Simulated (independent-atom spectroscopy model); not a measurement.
**Photoelectron survey of CsFe₂S₃**

Material: CsFe₂S₃, density 3.745 g/cm³ (from a cell in the Crystallography Open Database). Simulated survey. Each area is atoms × Dirac-Hartree-Slater cross section × dipole angular factor (unpolarised light) × TPP-2M mean free path, with flat transmission and tabulated elemental binding energies, so there are no chemical shifts. The TPP-2M gap parameter is set to 0, which shortens the paths if the solid is an insulator. Listed are full shells bound by more than 14 eV, with kinetic energy above 150 eV and area above 1 % of the strongest (a doublet is listed only if both partners pass the cuts on binding and kinetic energy, and then whole if its stronger partner passes 1 %); Auger lines and the 2s levels of N, O and F are left out, and shallow levels are bands in real solids.

Conditions: photon energy 1486.7 eV, 60° between source and analyser.

| binding energy (eV) | assignment | relative intensity |
| --- | --- | --- |
| 22.7 | Cs 5s | 1.4 |
| 52.7 | Fe 3p | 23.3 |
| 77.5 | Cs 4d5/2 | 21.4 |
| 79.8 | Cs 4d3/2 | 14.9 |
| 91.3 | Fe 3s | 10.6 |
| 161.3 | Cs 4p3/2 | 17.2 |
| 162.5 | S 2p3/2 | 21.5 |
| 163.6 | S 2p1/2 | 11.0 |
| 172.4 | Cs 4p1/2 | 8.4 |
| 230.9 | S 2s | 28.4 |
| 232.3 | Cs 4s | 7.0 |
| 706.8 | Fe 2p3/2 | 92.7 |
| 719.9 | Fe 2p1/2 | 47.4 |
| 726.6 | Cs 3d5/2 | 100.0 |
| 740.5 | Cs 3d3/2 | 68.2 |
| 844.6 | Fe 2s | 36.2 |
| 1003.0 | Cs 3p3/2 | 36.3 |
| 1071.0 | Cs 3p1/2 | 15.2 |
| 1211.0 | Cs 3s | 8.4 |

Task: How do the shares of the listed intensity compare with the atomic fractions?

Result: Cs: 52.4 % of the intensity, 16.7 % of the atoms; Fe: 36.9 % of the intensity, 33.3 % of the atoms; S: 10.7 % of the intensity, 50.0 % of the atoms. Subshell cross sections and mean free paths differ from peak to peak.
